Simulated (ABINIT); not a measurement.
Here is an ABINIT 10.8.3 (patched build) calculation.

The input run.abi:

```
ndtset 3

pp_dirpath "./"
pseudos "Rh.upf, Li.upf"

acell 3*1.0 Angstrom
rprim
     2.6523004602     0.0000000000     0.0000000000
    -1.3261502301     2.2969595770     0.0000000000
     0.0000000000     0.0000000000     4.3266044100
ntypat 2
znucl 45 3
natom 2
typat 1 2
xred
            2/3            1/3            0.0
            0.0            0.0            1/2

ecut 40.0

ngkpt 18 18 10
nshiftk 1
shiftk 0.0 0.0 0.5
istwfk *1

ixc 11

occopt 3
tsmear 0.1 eV

nstep 80

iomode 3
prteig 0
prtebands 0

nband1 14
tolvrs1 1.0e-12
prtden1 1
prtwf1 0
kptopt1 1

iscf2 -3
getden2 1
nband2 20
nbdbuf2 4
tolwfr2 1.0e-12
nstep2 120
prtden2 0
kptopt2 1

optdriver3 8
wfk_task3 "wfk_optics_fullbz"
getwfk3 2
nband3 16
kptopt3 1
prtevk3 1
inclvkb3 2
```

Contents of optic.abi:

```
&FILES
 ddkfile_1 = 'runo_DS3_1_EVK.nc',
 ddkfile_2 = 'runo_DS3_2_EVK.nc',
 ddkfile_3 = 'runo_DS3_3_EVK.nc',
 wfkfile = 'runo_DS3_WFK.nc'
/
&PARAMETERS
 broadening = 0.005512,
 domega = 0.002,
 maxomega = 0.8,
 scissor = 0.000000,
 tolerance = 0.002
/
&COMPUTATIONS
 num_lin_comp = 2,
 lin_comp = 11,33,
 num_nonlin_comp = 0
/
```

Potentials or basis: PseudoDojo NC SR PBE v0.4.1 standard.

The run is started by

```bash
$ mpirun --bind-to none -np 4 abinit run.abi > log 2>&1
$ optic optic.abi > optic.log 2>&1
```

**Question.** What does it give for the pressure?

**Answer.** 1.5 GPa.

Stress tensor (GPa, compression positive):
```
1.70 0.00 0.00
0.00 1.70 0.00
0.00 0.00 1.07
```

Cost: the ABINIT run behind this (2 atoms in its input) took 1.9 min of wall time on 4 MPI ranks of Arm Neoverse V1. The host was shared with other jobs.
